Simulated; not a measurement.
## Defect calculation, host AlGaP₂

Theory: DFT PBE, scalar-relativistic, plane waves, PAW. (420 eV cutoff, 2×2×2 k-mesh, shifted by half a step, Gaussian smearing of 0.01 eV, collinear spin in charge 0 alone)

Host crystal, relaxed:

```cif
data_structure
_symmetry_space_group_name_H-M 'P 1'
_symmetry_Int_Tables_number 1
_cell_length_a 3.8961
_cell_length_b 3.8961
_cell_length_c 5.5020
_cell_angle_alpha 90.000
_cell_angle_beta 90.000
_cell_angle_gamma 90.000
_cell_volume 83.52
loop_
_atom_site_label
_atom_site_type_symbol
_atom_site_fract_x
_atom_site_fract_y
_atom_site_fract_z
_atom_site_occupancy
Al1 Al 0.50000 0.50000 0.50000 1
Ga1 Ga 0.00000 0.00000 0.00000 1
P1 P 0.00000 0.50000 0.25116 1
P2 P 0.50000 0.00000 0.74884 1
```

Supercell of 32 atoms, rows in host cell vectors: 0 -2 1; 0 2 1; -2 0 -1. Atoms relax at the host's cell from a start displaced at random by 0.06 Å near the defect, so other minima may exist. The cell is small, so energies carry finite-size errors of tenths of an eV. The host's Kohn–Sham gap is 1.63 eV. Atoms are taken from and returned to the elements' standard states. Charged cells are corrected for image charges with the computed static dielectric tensor (mean 11.6) and aligned with the host's potential at far atoms (alignment terms reach 0.21 eV). No band-filling term is added, and the Fermi level counts from the host's valence band top.

The defect is an interstitial at (0.500, 0.500, 0.000) of the host cell.

| charge | E_f at the valence band top (eV) | over the neutral state (eV) | moment (μB) | largest move (Å) | atoms near the site |
| --- | --- | --- | --- | --- | --- |
| +1 | 0.49 | -1.53 | 0.00 | 0.10 | 4 P at 2.49 Å, 4 Ga at 2.84 Å, 2 Al at 2.85 Å |
| 0 | 2.02 | 0.00 | 0.50 | 0.11 | 4 P at 2.49 Å, 4 Ga at 2.84 Å, 2 Al at 2.85 Å |

Among the charges computed the stable one is +1 at the valence band top, changing to 0 at 1.53 eV. In charge 0 the cell has partly filled bands: a level of the defect may be part filled, the carrier may sit in the host's bands, or levels may cross between the k points, so transitions that involve it are doubtful. Other sites of the defect weren't tried. Fractional moments come from partly filled bands of the small cell.

**Question.** Which element is it? Judge by the nearest distance in charge 0 and covalent radii.
A. S
B. C
C. Na
D. Cl
E. Ba

**Answer.** C. The nearest neighbour is P at 2.49 Å, and the summed covalent radii with P are 3.22 Å for Ba, 1.83 Å for C, 2.09 Å for Cl, 2.73 Å for Na, 2.12 Å for S, so Na fits best. Bonds can miss such sums by a tenth of an ångström or more.

Cost: 7 of the runs behind this needed 1.9 s to 2.1 min of wall time each (median 7.1 s), on 1 to 4 threads of Arm Neoverse V2 or Intel Xeon 6975P-C (Granite Rapids), where recorded. For example: PBE single point (32 atoms), 7.1 s on 4 threads; PBE relaxation (2 runs, 33 atoms), 30 s to 2.1 min each on 4 threads. Launch command of the longest: `dft run input.yaml --threads 4 --pin off --max-ram 10240MiB --backend cpu --events-out ev --progress --plain --runs-dir out`. The times give a sense of scale, and aren't a controlled comparison. Some machines were shared with other jobs. The program was a development build.
